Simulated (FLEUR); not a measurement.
# NbRu (C2/m) in FLEUR: a series of runs

Runs on NbRu. Level: SCAN. Tasks: band structure, equation of state.

All numbers are computed with FLEUR MaX-R8.1 (later development tree); they aren't measurements. Logs are shortened: lines on timing, memory, paths and dates and some standing lists are left out, and cuts for length are marked.

### 1 Starting point

It takes space group C2/m (No. 12, monoclinic). The conventional cell has a = 4.658 Å, b = 3.274 Å, c = 4.237 Å, α = 90.00°, β = 90.20°, γ = 90.00°. Around Ru (site symmetry 2/m) lie 4 Nb at 2.68 Å and 4 Ru at 2.85 Å. Nb (site symmetry 2/m) is surrounded by 4 Ru at 2.68 Å and 4 Nb at 2.85 Å.

The cell comes from a database or a generator and needn't be the stable form of this composition.

### 2 Band structure, SCAN

The input, inp.xml:

```xml
<?xml version="1.0" encoding="UTF-8" standalone="no"?>
<fleurInput fleurInputVersion="0.39">
   <comment>
      NbRu                                                                                                
   </comment>
   <calculationSetup>
      <cutoffs Kmax="4.19" Gmax="13.0" GmaxXC="13.0" numbands="0"/>
      <scfLoop itmax="80" minDistance="0.0001" maxIterBroyd="30" imix="Anderson" alpha="0.05" precondParam="0.0" spinf="2.0" sdNocoIR="T"/>
      <coreElectrons ctail="F" frcor="F" kcrel="0" coretail_lmax="0"/>
      <xcFunctional name="LibXC" relativisticCorrections="F">
         <LibXCName exchange="mgga_x_scan" correlation="mgga_c_scan"/>
         <AuxGGA exchange="117" correlation="130"/>
      </xcFunctional>
      <magnetism jspins="1"/>
      <soc l_soc="F" theta="0.0" phi="0.0" spav="F"/>
      <expertModes spex="0" secvar="F"/>
      <geometryOptimization l_f="F" forcealpha="1.0" forcemix="BFGS" epsdisp="0.00001" epsforce="0.00001"/>
      <ldaU l_linMix="F" mixParam="0.05" spinf="1.0"/>
   </calculationSetup>
   <cell>
      <bzIntegration valenceElectrons="29.0" mode="hist" fermiSmearingEnergy="0.00183747">
         <kPointListSelection listName="default-1"/>
         <!-- k-points included here -->
         <xi:include xmlns:xi="http://www.w3.org/2001/XInclude" href="kpts.xml"> </xi:include>
[... 37 lines left out ...]
            <stateOccupation state="(4d5/2)" spinUp="1.200000" spinDown="1.200000"/>
         </electronConfig>
         <energyParameters s="5" p="5" d="4" f="4"/>
         <lo type="SCLO" l="0" n="4" eDeriv="0"/>
         <lo type="SCLO" l="1" n="4" eDeriv="0"/>
         <lo type="SCLO" l="1" n="4" eDeriv="1"/>
         <lo type="SCLO" l="2" n="4" eDeriv="2"/>
         <lo type="SCLO" l="3" n="4" eDeriv="2"/>
      </species>
   </atomSpecies>
   <atomGroups>
      <atomGroup species="Ruthenium (Ru)">
         <relPos label="                   1">1.000/2.000 1.000/2.000 1.000/2.000</relPos>
         <force calculate="T" relaxXYZ="TTT"/>
      </atomGroup>
      <atomGroup species="Niobium (Nb)">
         <relPos label="                   2">.0000000000 .0000000000 .0000000000</relPos>
         <force calculate="T" relaxXYZ="TTT"/>
      </atomGroup>
   </atomGroups>
   <output dos="F" band="F" slice="F">
      <checks vchk="F" cdinf="F"/>
      <bandDOS minEnergy="-.5*Htr" maxEnergy="0.5*Htr" sigma="0.015" storeEVData="T"/>
      <vacuumDOS vacdos="F" integ="F" star="F" nstars="0" locx1="0.0" locy1="0.0" locx2="0.0" locy2="0.0" nstm="0" tworkf="0.0"/>
      <unfoldingBand unfoldBand="F" supercellX="1" supercellY="1" supercellZ="1"/>
      <plotting iplot="0" polar="F">
         <plot TwoD="T" vec1="  1.0  0.0  0.0" vec2="  0.0  1.0  0.0" vec3="  0.0  0.0  1.0" zero="  0.0  0.0  0.0" file="plot"/>
      </plotting>
      <chargeDensitySlicing numkpt="0" minEigenval="0.0" maxEigenval="0.0" nnne="0" pallst="F"/>
      <specialOutput eonly="F"/>
      <moessbauerParams electricFieldGradient="T" isomerShift="T" coreHyperfine="T" valenceHyperfine="T"/>
      <magneticCircularDichroism mcd="F" energyLo="-10.0" energyUp="0.0"/>
   </output>
  <!-- We include the file relax.xml here to enable relaxations (see documentation) -->
  <xi:include xmlns:xi="http://www.w3.org/2001/XInclude" href="relax.xml"> <xi:fallback/> </xi:include>
</fleurInput>
```

The input, crystal.txt:

```
NbRu
&input cartesian=F /
2.3289332520  -1.6371250000  0.0000000000
2.3289332520  1.6371250000  0.0000000000
-0.0144865691  0.0000000000  4.2370870204
1.8897261246
1.0 1.0 1.0

2
44 0.5000000000  0.5000000000  0.5000000000
41 0.0000000000  0.0000000000  0.0000000000

&kpt div1=10 div2=10 div3=6 gamma=T /
```

The input, inp.xml (bands):

```
<?xml version="1.0" encoding="UTF-8" standalone="no"?>
<fleurInput fleurInputVersion="0.39">
   <comment>
      NbRu                                                                                                
   </comment>
   <calculationSetup>
      <cutoffs Kmax="4.19" Gmax="13.0" GmaxXC="13.0" numbands="0"/>
      <scfLoop itmax="80" minDistance="0.0001" maxIterBroyd="30" imix="Anderson" alpha="0.05" precondParam="0.0" spinf="2.0" sdNocoIR="T"/>
      <coreElectrons ctail="F" frcor="F" kcrel="0" coretail_lmax="0"/>
      <xcFunctional name="LibXC" relativisticCorrections="F">
         <LibXCName exchange="mgga_x_scan" correlation="mgga_c_scan"/>
         <AuxGGA exchange="117" correlation="130"/>
      </xcFunctional>
      <magnetism jspins="1"/>
      <soc l_soc="F" theta="0.0" phi="0.0" spav="F"/>
      <expertModes spex="0" secvar="F"/>
      <geometryOptimization l_f="F" forcealpha="1.0" forcemix="BFGS" epsdisp="0.00001" epsforce="0.00001"/>
      <ldaU l_linMix="F" mixParam="0.05" spinf="1.0"/>
   </calculationSetup>
   <cell>
      <bzIntegration valenceElectrons="29.0" mode="hist" fermiSmearingEnergy="0.00183747">
         <kPointListSelection listName="path-1"/>
         <!-- k-points included here -->
         <xi:include xmlns:xi="http://www.w3.org/2001/XInclude" href="kpts.xml"> </xi:include>
      </bzIntegration>
[... 37 lines left out ...]
         </electronConfig>
         <energyParameters s="5" p="5" d="4" f="4"/>
         <lo type="SCLO" l="0" n="4" eDeriv="0"/>
         <lo type="SCLO" l="1" n="4" eDeriv="0"/>
         <lo type="SCLO" l="1" n="4" eDeriv="1"/>
         <lo type="SCLO" l="2" n="4" eDeriv="2"/>
         <lo type="SCLO" l="3" n="4" eDeriv="2"/>
      </species>
   </atomSpecies>
   <atomGroups>
      <atomGroup species="Ruthenium (Ru)">
         <relPos label="                   1">1.000/2.000 1.000/2.000 1.000/2.000</relPos>
         <force calculate="T" relaxXYZ="TTT"/>
      </atomGroup>
      <atomGroup species="Niobium (Nb)">
         <relPos label="                   2">.0000000000 .0000000000 .0000000000</relPos>
         <force calculate="T" relaxXYZ="TTT"/>
      </atomGroup>
   </atomGroups>
   <output dos="F" band="T" slice="F">
      <checks vchk="F" cdinf="F"/>
      <bandDOS minEnergy="-.5*Htr" maxEnergy="0.5*Htr" sigma="0.015" storeEVData="T"/>
      <vacuumDOS vacdos="F" integ="F" star="F" nstars="0" locx1="0.0" locy1="0.0" locx2="0.0" locy2="0.0" nstm="0" tworkf="0.0"/>
      <unfoldingBand unfoldBand="F" supercellX="1" supercellY="1" supercellZ="1"/>
      <plotting iplot="0" polar="F">
         <plot TwoD="T" vec1="  1.0  0.0  0.0" vec2="  0.0  1.0  0.0" vec3="  0.0  0.0  1.0" zero="  0.0  0.0  0.0" file="plot"/>
      </plotting>
      <chargeDensitySlicing numkpt="0" minEigenval="0.0" maxEigenval="0.0" nnne="0" pallst="F"/>
      <specialOutput eonly="F"/>
      <moessbauerParams electricFieldGradient="T" isomerShift="T" coreHyperfine="T" valenceHyperfine="T"/>
      <magneticCircularDichroism mcd="F" energyLo="-10.0" energyUp="0.0"/>
   </output>
  <!-- We include the file relax.xml here to enable relaxations (see documentation) -->
  <xi:include xmlns:xi="http://www.w3.org/2001/XInclude" href="relax.xml"> <xi:fallback/> </xi:include>
</fleurInput>
```

Potentials or basis: all-electron, FLAPW.

Launch:

```console
$ inpgen -f crystal.txt -profile fastHighL
$ # inp.xml edited to the form shown
$ fleur_MPI
$ fleur_MPI   # second run, on inp.xml (bands)
```

Output:

```text
Welcome to FLEUR        (www.flapw.de)
      MaX-Release 8.1          (www.max-centre.eu)
 func_ids         267         263         267         263
 MetaGGA potential functional detected - V_tau will be computed
 Auxiliary Potential for radial basis: exchange=         117  correlation=         130
The functional 'SCAN exchange of Sun, Ruzsinszky, and Perdew' is an exchange functional, it belongs to the 'MGGA' family and is defined in the reference(s):
[1] J. Sun, A. Ruzsinszky, and J. P. Perdew.,  Phys. Rev. Lett. 115, 036402 (2015)
The functional 'SCAN correlation of Sun, Ruzsinszky, and Perdew' is a correlation functional, it belongs to the 'MGGA' family and is defined in the reference(s):
[1] J. Sun, A. Ruzsinszky, and J. P. Perdew.,  Phys. Rev. Lett. 115, 036402 (2015)
 Using same functional for VXC and EXC

 ========== k-point set info ==========
 Selected k-point list: default-1
 k-point list type: mesh
 10 x 10 x 6
 Number of k points: 172

 ------------Calculation Setup---------------------------
 Number of MPI-tasks      :            1
 Number of PE/node        :            1
 Number of OMP-threads    :            1
 Most efficient MPI parallelization for:
           1           2           4          43          86         172
 Additional eigenvalue parallelization possible
 Number of basis functions:          351
 Approximate size of matrices (H+S) per k-point:         0.002 GB
 --------------------------------------------------------
The functional 'Hammer, Hansen, and Norskov' is an exchange functional, it belongs to the 'GGA' family and is defined in the reference(s):
[... 6 lines left out ...]
 Reset of history
 Reset of history
 Iteration:     1   Distance:      32.62345501 me/bohr^3
The functional 'Hammer, Hansen, and Norskov' is an exchange functional, it belongs to the 'GGA' family and is defined in the reference(s):
[1] B. Hammer, L. B. Hansen, and J. K. Nørskov.,  Phys. Rev. B 59, 7413 (1999)
The functional 'Perdew, Burke & Ernzerhof' is a correlation functional, it belongs to the 'GGA' family and is defined in the reference(s):
[1] J. P. Perdew, K. Burke, and M. Ernzerhof.,  Phys. Rev. Lett. 77, 3865 (1996)
[2] J. P. Perdew, K. Burke, and M. Ernzerhof.,  Phys. Rev. Lett. 78, 1396 (1997)
 Using same functional for VXC and EXC
 Iteration:     2   Distance:      30.66302251 me/bohr^3
The functional 'Hammer, Hansen, and Norskov' is an exchange functional, it belongs to the 'GGA' family and is defined in the reference(s):
[1] B. Hammer, L. B. Hansen, and J. K. Nørskov.,  Phys. Rev. B 59, 7413 (1999)
The functional 'Perdew, Burke & Ernzerhof' is a correlation functional, it belongs to the 'GGA' family and is defined in the reference(s):
[1] J. P. Perdew, K. Burke, and M. Ernzerhof.,  Phys. Rev. Lett. 77, 3865 (1996)
[2] J. P. Perdew, K. Burke, and M. Ernzerhof.,  Phys. Rev. Lett. 78, 1396 (1997)
 Using same functional for VXC and EXC
 Iteration:     3   Distance:      29.05083335 me/bohr^3
The functional 'Hammer, Hansen, and Norskov' is an exchange functional, it belongs to the 'GGA' family and is defined in the reference(s):
[1] B. Hammer, L. B. Hansen, and J. K. Nørskov.,  Phys. Rev. B 59, 7413 (1999)
The functional 'Perdew, Burke & Ernzerhof' is a correlation functional, it belongs to the 'GGA' family and is defined in the reference(s):
[1] J. P. Perdew, K. Burke, and M. Ernzerhof.,  Phys. Rev. Lett. 77, 3865 (1996)
[2] J. P. Perdew, K. Burke, and M. Ernzerhof.,  Phys. Rev. Lett. 78, 1396 (1997)
 Using same functional for VXC and EXC
 Iteration:     4   Distance:      10.10389210 me/bohr^3
The functional 'Hammer, Hansen, and Norskov' is an exchange functional, it belongs to the 'GGA' family and is defined in the reference(s):
[1] B. Hammer, L. B. Hansen, and J. K. Nørskov.,  Phys. Rev. B 59, 7413 (1999)
The functional 'Perdew, Burke & Ernzerhof' is a correlation functional, it belongs to the 'GGA' family and is defined in the reference(s):
[1] J. P. Perdew, K. Burke, and M. Ernzerhof.,  Phys. Rev. Lett. 77, 3865 (1996)
[2] J. P. Perdew, K. Burke, and M. Ernzerhof.,  Phys. Rev. Lett. 78, 1396 (1997)
 Using same functional for VXC and EXC
 Iteration:     5   Distance:       7.52992130 me/bohr^3
The functional 'Hammer, Hansen, and Norskov' is an exchange functional, it belongs to the 'GGA' family and is defined in the reference(s):
[1] B. Hammer, L. B. Hansen, and J. K. Nørskov.,  Phys. Rev. B 59, 7413 (1999)
The functional 'Perdew, Burke & Ernzerhof' is a correlation functional, it belongs to the 'GGA' family and is defined in the reference(s):
[1] J. P. Perdew, K. Burke, and M. Ernzerhof.,  Phys. Rev. Lett. 77, 3865 (1996)
[2] J. P. Perdew, K. Burke, and M. Ernzerhof.,  Phys. Rev. Lett. 78, 1396 (1997)
 Using same functional for VXC and EXC
 Iteration:     6   Distance:       5.31014445 me/bohr^3
The functional 'Hammer, Hansen, and Norskov' is an exchange functional, it belongs to the 'GGA' family and is defined in the reference(s):
[1] B. Hammer, L. B. Hansen, and J. K. Nørskov.,  Phys. Rev. B 59, 7413 (1999)
The functional 'Perdew, Burke & Ernzerhof' is a correlation functional, it belongs to the 'GGA' family and is defined in the reference(s):
[1] J. P. Perdew, K. Burke, and M. Ernzerhof.,  Phys. Rev. Lett. 77, 3865 (1996)
[2] J. P. Perdew, K. Burke, and M. Ernzerhof.,  Phys. Rev. Lett. 78, 1396 (1997)
 Using same functional for VXC and EXC
[... 61 lines left out ...]
[2] J. P. Perdew, K. Burke, and M. Ernzerhof.,  Phys. Rev. Lett. 78, 1396 (1997)
 Using same functional for VXC and EXC
 Iteration:    16   Distance:       0.00161151 me/bohr^3
The functional 'Hammer, Hansen, and Norskov' is an exchange functional, it belongs to the 'GGA' family and is defined in the reference(s):
[1] B. Hammer, L. B. Hansen, and J. K. Nørskov.,  Phys. Rev. B 59, 7413 (1999)
The functional 'Perdew, Burke & Ernzerhof' is a correlation functional, it belongs to the 'GGA' family and is defined in the reference(s):
[1] J. P. Perdew, K. Burke, and M. Ernzerhof.,  Phys. Rev. Lett. 77, 3865 (1996)
[2] J. P. Perdew, K. Burke, and M. Ernzerhof.,  Phys. Rev. Lett. 78, 1396 (1997)
 Using same functional for VXC and EXC
 Iteration:    17   Distance:       0.00030531 me/bohr^3
The functional 'Hammer, Hansen, and Norskov' is an exchange functional, it belongs to the 'GGA' family and is defined in the reference(s):
[1] B. Hammer, L. B. Hansen, and J. K. Nørskov.,  Phys. Rev. B 59, 7413 (1999)
The functional 'Perdew, Burke & Ernzerhof' is a correlation functional, it belongs to the 'GGA' family and is defined in the reference(s):
[1] J. P. Perdew, K. Burke, and M. Ernzerhof.,  Phys. Rev. Lett. 77, 3865 (1996)
[2] J. P. Perdew, K. Burke, and M. Ernzerhof.,  Phys. Rev. Lett. 78, 1396 (1997)
 Using same functional for VXC and EXC
 Iteration:    18   Distance:       0.00010026 me/bohr^3
The functional 'Hammer, Hansen, and Norskov' is an exchange functional, it belongs to the 'GGA' family and is defined in the reference(s):
[1] B. Hammer, L. B. Hansen, and J. K. Nørskov.,  Phys. Rev. B 59, 7413 (1999)
The functional 'Perdew, Burke & Ernzerhof' is a correlation functional, it belongs to the 'GGA' family and is defined in the reference(s):
[1] J. P. Perdew, K. Burke, and M. Ernzerhof.,  Phys. Rev. Lett. 77, 3865 (1996)
[2] J. P. Perdew, K. Burke, and M. Ernzerhof.,  Phys. Rev. Lett. 78, 1396 (1997)
 Using same functional for VXC and EXC
 Iteration:    19   Distance:       0.00010013 me/bohr^3
The functional 'Hammer, Hansen, and Norskov' is an exchange functional, it belongs to the 'GGA' family and is defined in the reference(s):
[1] B. Hammer, L. B. Hansen, and J. K. Nørskov.,  Phys. Rev. B 59, 7413 (1999)
The functional 'Perdew, Burke & Ernzerhof' is a correlation functional, it belongs to the 'GGA' family and is defined in the reference(s):
[1] J. P. Perdew, K. Burke, and M. Ernzerhof.,  Phys. Rev. Lett. 77, 3865 (1996)
[2] J. P. Perdew, K. Burke, and M. Ernzerhof.,  Phys. Rev. Lett. 78, 1396 (1997)
 Using same functional for VXC and EXC
 Iteration:    20   Distance:       0.00001916 me/bohr^3

 ********************************************************************
 Run finished successfully
 Stop message:
   all done
 ********************************************************************
```

Run time: 2.5 min. Hardware: 1 thread of Intel Xeon 6975P-C (Granite Rapids), shared host; peak memory 0.12 GiB.

Results:

```
Free energy                                           : -227306.5287 eV
Band gap along the path                               : none (metal or under the smearing width)
Valence electrons inside the program's atomic spheres : Ru 14.13; Nb 10.49 (radii Ru 2.34, Nb 2.34 bohr)
```

Levels at the corners of the path, in eV from the Fermi level:
| point | band 11 | band 12 | band 13 | band 14 | band 15 | band 16 | band 17 | band 18 | band 19 | band 20 |
| --- | --- | --- | --- | --- | --- | --- | --- | --- | --- | --- |
| Γ | -3.70 | -2.69 | -1.69 | -0.61 | -0.20 | 0.79 | 2.44 | 3.13 | 3.40 | 5.24 |
| Y | -5.23 | -4.14 | 0.46 | 1.31 | 1.63 | 3.15 | 3.73 | 4.24 | 5.67 | 8.61 |
| F | -3.35 | -2.39 | -2.35 | -1.58 | -0.73 | 0.72 | 1.19 | 2.16 | 2.98 | 4.59 |
| L | -3.67 | -3.03 | -2.18 | -1.18 | -0.08 | 1.35 | 1.80 | 5.58 | 7.52 | 7.90 |
| I | -3.32 | -3.26 | -3.10 | -2.35 | 1.05 | 1.35 | 2.99 | 3.08 | 8.49 | 9.59 |
| I1 | -3.32 | -3.26 | -3.10 | -2.35 | 1.05 | 1.35 | 2.99 | 3.08 | 8.49 | 9.59 |
| Z | -3.11 | -2.05 | -1.55 | -1.08 | -0.70 | -0.36 | -0.14 | 1.97 | 2.25 | 3.06 |
| H | -2.93 | -2.22 | -1.77 | -1.70 | -1.61 | 0.52 | 1.18 | 1.28 | 3.11 | 4.07 |
| F1 | -3.35 | -2.39 | -2.35 | -1.58 | -0.73 | 0.72 | 1.19 | 2.16 | 2.98 | 4.59 |
| H1 | -2.93 | -2.22 | -1.77 | -1.70 | -1.61 | 0.52 | 1.18 | 1.28 | 3.11 | 4.07 |
| Y1 | -5.23 | -4.14 | 0.46 | 1.31 | 1.63 | 3.15 | 3.73 | 4.24 | 5.67 | 8.61 |
| X | -5.27 | -4.20 | 0.78 | 1.31 | 1.77 | 2.80 | 3.81 | 4.57 | 5.67 | 8.28 |
| Γ | -3.70 | -2.69 | -1.69 | -0.61 | -0.20 | 0.79 | 2.44 | 3.13 | 3.40 | 5.24 |
| N | -3.64 | -3.23 | -0.09 | 0.60 | 0.91 | 1.72 | 2.42 | 3.40 | 3.64 | 5.51 |
| M | -3.25 | -2.55 | -2.17 | -1.61 | -0.73 | 0.17 | 2.51 | 3.75 | 3.96 | 7.30 |
| Γ | -3.70 | -2.69 | -1.69 | -0.61 | -0.20 | 0.79 | 2.44 | 3.13 | 3.40 | 5.24 |

Core levels (eV from the Fermi level):
```csv
atom,levels
1 Ru,"1s1/2 -21924.2, 2s1/2 -3148.8, 2p1/2 -2908.8, 2p3/2 -2777.9, 3s1/2 -551.8, 3p1/2 -458.7, 3p3/2 -436.5, 3d3/2 -272.1, 3d5/2 -267.7"
2 Nb,"1s1/2 -18798.0, 2s1/2 -2626.3, 2p1/2 -2409.4, 2p3/2 -2313.7, 3s1/2 -435.7, 3p1/2 -354.1, 3p3/2 -338.6, 3d3/2 -194.7, 3d5/2 -191.8"
```

Caveat: the meta-GGA is that of a development version, with a GGA for the radial functions and cores and without core tails.

### 3 Equation of state, SCAN, 15.19 Å³/atom (volume scaled by 0.94)

Changes to inp.xml since step 2:

```diff
@@ -6,3 +6,3 @@
    <calculationSetup>
-      <cutoffs Kmax="4.19" Gmax="13.0" GmaxXC="13.0" numbands="0"/>
+      <cutoffs Kmax="4.32" Gmax="13.4" GmaxXC="13.4" numbands="0"/>
       <scfLoop itmax="80" minDistance="0.0001" maxIterBroyd="30" imix="Anderson" alpha="0.05" precondParam="0.0" spinf="2.0" sdNocoIR="T"/>
@@ -27,3 +27,3 @@
       <xi:include xmlns:xi="http://www.w3.org/2001/XInclude" href="sym.xml"> </xi:include>
-      <bulkLattice scale="1.0">
+      <bulkLattice scale="0.9795861087">
          <bravaisMatrix>
@@ -37,3 +37,3 @@
       <species name="Ruthenium (Ru)" element="Ru" atomicNumber="44">
-         <mtSphere radius="2.34" gridPoints="773" logIncrement="0.016"/>
+         <mtSphere radius="2.27" gridPoints="773" logIncrement="0.016"/>
          <atomicCutoffs lmax="9" lnonsphr="9"/>
@@ -54,3 +54,3 @@
       <species name="Niobium (Nb)" element="Nb" atomicNumber="41">
-         <mtSphere radius="2.34" gridPoints="773" logIncrement="0.016"/>
+         <mtSphere radius="2.27" gridPoints="773" logIncrement="0.016"/>
          <atomicCutoffs lmax="9" lnonsphr="9"/>
```

Potentials or basis: all-electron, FLAPW.

Launch:

```console
$ inpgen -f crystal.txt -profile fastHighL
$ # inp.xml edited to the form shown
$ fleur_MPI
```

Run time: 2.2 min. Hardware: 1 thread of Intel Xeon 6975P-C (Granite Rapids), shared host; peak memory 0.11 GiB.

It converged, with:

- Free energy: -227306.5380 eV
- Band gap on the k mesh: none (metal or under the smearing width)
- Valence electrons inside the program's atomic spheres: Ru 13.97; Nb 10.36 (radii Ru 2.27, Nb 2.27 bohr)

Caveat: the meta-GGA is that of a development version, with a GGA for the radial functions and cores and without core tails.

### 4 Equation of state, SCAN, 15.51 Å³/atom (volume scaled by 0.96)

Changes to inp.xml since step 3:

```diff
@@ -27,3 +27,3 @@
       <xi:include xmlns:xi="http://www.w3.org/2001/XInclude" href="sym.xml"> </xi:include>
-      <bulkLattice scale="0.9795861087">
+      <bulkLattice scale="0.9864848297">
          <bravaisMatrix>
```

Launch:

```console
$ inpgen -f crystal.txt -profile fastHighL
$ # inp.xml edited to the form shown
$ fleur_MPI
```

Wall time 2.3 min (1 thread of Intel Xeon 6975P-C (Granite Rapids), shared host); peak memory 0.12 GiB.

It converged, with:

```
Free energy                                           : -227306.5558 eV
Band gap on the k mesh                                : none (metal or under the smearing width)
Valence electrons inside the program's atomic spheres : Ru 13.94; Nb 10.33 (radii Ru 2.27, Nb 2.27 bohr)
```

Caveat: the meta-GGA is that of a development version, with a GGA for the radial functions and cores and without core tails.

(Part 1 of 2 ends here.)
